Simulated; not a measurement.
## BaAlSiH (P3m1) under pressure

```yaml
crystal:
  lattice:
    - [4.31786, 0.00000, 0.00000]
    - [-2.15893, 3.73938, 0.00000]
    - [0.00000, 0.00000, 5.25859]
  atoms:
    - { symbol: Ba, position: [0.00000, 0.00000, 0.00129] }
    - { symbol: Al, position: [0.66667, 0.33333, 0.46329] }
    - { symbol: Si, position: [0.33333, 0.66667, 0.54332] }
    - { symbol: H, position: [0.66667, 0.33333, 0.13501] }
```

This is the zero-pressure cell under r²SCAN. Cell and atoms are relaxed by PAW (default files of the program, cutoff 500 eV, stress met within about 0.05 GPa) at each pressure, in this structure whether or not another phase would take over; P is the pressure reached, less that of this cell. Levels come from r²SCAN, PAW on the program's default frozen-core files (fitted under PBE), scalar-relativistic; k mesh 6×6×4, fixed occupations, cutoff 500 eV. Conduction levels are in eV over the valence top (at A), at fixed fractional wave vectors. Zone-centre phonons come from finite displacements by PAW, without the LO-TO term.

```tsv
P (GPa)	V/V₀	c/a	M ⊥ z	L (oblique)	E TO (cm⁻¹)	A1 TO (cm⁻¹)
-2.02	1.0434	1.2311	1.015	1.943	129.7	1282.4
0.00	1.0000	1.2179	1.005	1.970	139.8	1307.0
2.00	0.9636	1.2024	0.988	1.976	149.0	1331.0
3.99	?	?	?	?	?	?
7.00	0.8942	1.1710	0.964	2.001	168.4	1362.0
10.00	0.8614	1.1533	0.956	2.016	178.8	1367.3
15.00	0.8158	1.1236	0.950	2.046	195.1	1356.1
```

Problem. Fit the third-order Birch-Murnaghan equation to the rows shown.

Solution. With f = [(V₀/V)^(2/3) − 1]/2, the normalised pressure F = P/[3f(1 + 2f)^(5/2)] is 51.7 GPa at f = -0.0140, 50.1 GPa at f = 0.0125, 50.0 GPa at f = 0.0387, 49.7 GPa at f = 0.0523, 49.0 GPa at f = 0.0727. The line F = B₀[1 + (3/2)(B′ − 4)f] gives B₀ = 51.0 GPa and B′ = 3.6.

Problem. What are the volume deformation potentials and pressure coefficients of these levels at zero pressure?

Solution. 

```csv
level,dE/dlnV (eV),dE/dP = −(dE/dlnV)/B₀ (meV/GPa),mean slope up to 2.0 GPa (meV/GPa)
M ⊥ z,0.34,-6.6,-8.5
L (oblique),-0.42,8.3,3.1
```

dE/dlnV is the slope of a cubic fit in ln V at V₀. The last column is read from two rows and shows how the slope bends with pressure. A level that another band crosses inside the range is left out of the tables.

Problem. What mode Grüneisen parameters follow?

Solution. γ = −d ln ω/d ln V at V₀ from a quadratic fit in ln V: E 1.72, A1 0.51.

Problem. What belongs in the row at 3.99 GPa?

Solution. The fits give V/V₀ = 0.9333 and M ⊥ z = 0.978 eV. Computed: V/V₀ = 0.9331, c/a = 1.1894, M ⊥ z = 0.977, L (oblique) = 1.986, E TO (cm⁻¹) = 157.2, A1 TO (cm⁻¹) = 1346.9.

Limits of these numbers: the structure is a database entry and needn't be the stable phase; no other phase was computed; many crystals of this kind change structure within this range, and rows or crossings beyond such a change describe a metastable lattice; frozen-core PAW files fitted under PBE, their cores solved anew for the functional of the run; no spin-orbit coupling on heavy atoms; semilocal gaps are low, and the spacing of valleys can be off by tenths of an eV; levels are read at fixed fractional k, so an edge that moves off these points is missed.

Time and hardware: 21 timed runs behind this took 6.8 to 99 s of wall time each (median 44 s), on one thread of Intel Xeon Platinum 8488C (Sapphire Rapids). Among them: r2SCAN relaxation (7 runs, 4 atoms), 36 to 99 s each; r2SCAN phonon run (7 runs), 66 to 83 s each. Launch command: `dft run input.yaml --threads 1 --pin off --max-ram 3072MiB --backend cpu --events-out ev --progress --plain --runs-dir out`. The times give a sense of scale, and aren't a controlled comparison. The hosts were shared with other jobs. The program was a development build.
